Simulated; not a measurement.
Runs of the program on SiO2. The structure is tetragonal, space group I-42d (No. 122). Conventional cell: a = 4.955 Å, b = 4.955 Å, c = 7.311 Å, α = 90.00°, β = 90.00°, γ = 90.00°. Si (site symmetry -4) is surrounded by 4 O at 1.61 Å. O (site symmetry 2) has 2 Si at 1.61 Å as nearest neighbours. The cell comes from a database or a generator and needn't be the stable form of this composition.

| task | level | cell | cutoff (eV) | points for each segment of the path | gap on the mesh (eV) | pressure (GPa) | relaxed volume (Å³/atom) | largest force (eV/Å) |
| --- | --- | --- | --- | --- | --- | --- | --- | --- |
| band structure | r2SCAN | as given | 500 | 14 | 6.55 | 0.0 | - | 0.01 |
| relaxation of cell and atoms | r2SCAN | relaxed | 500 | - | 6.55 | 0.0 | 14.96 | 0.01 |
| band structure | PBEsol | as given | 420 | 14 | 5.89 | 2.2 | - | 0.15 |
| relaxation of cell and atoms | PBEsol | relaxed | 420 | - | 5.82 | 0.0 | (b) | - |
| band structure | LDA | as given | 420 | 14 | 5.70 | (a) | - | 0.09 |

Alike in all rows: potentials or basis built-in PAW; no spin polarisation; k mesh 8 × 8 × 8; smearing fermi-dirac 0.05 eV.

Problem. Estimate the missing entries.

Solution. (a) -1.5; (b) 15.17.

Caveats: the PAW data sets come from PBE, with cores solved anew for the run's functional, which leaves a small shift of forces and pressure; the plane-wave basis is chosen anew once the cell has moved, so the energies of steps on either side of that aren't comparable (some runs).

A k mesh can miss the band edges.

Wall-clock times with 6 atoms in the input: PBEsol band structure, 22 s; LDA band structure, 31 s; r2SCAN band structure, 37 s; r2SCAN cell relaxation, 38 s; PBEsol cell relaxation, 40 s. They ran on one thread of Intel Xeon at 2.3 GHz. Launch command: `dft run input.yaml --threads 1 --pin off --max-ram 3584MiB --backend cpu --events-out ev --progress --plain --runs-dir out`. Each time covers all that its run computed. The hosts were shared with other jobs. The program was a development build.
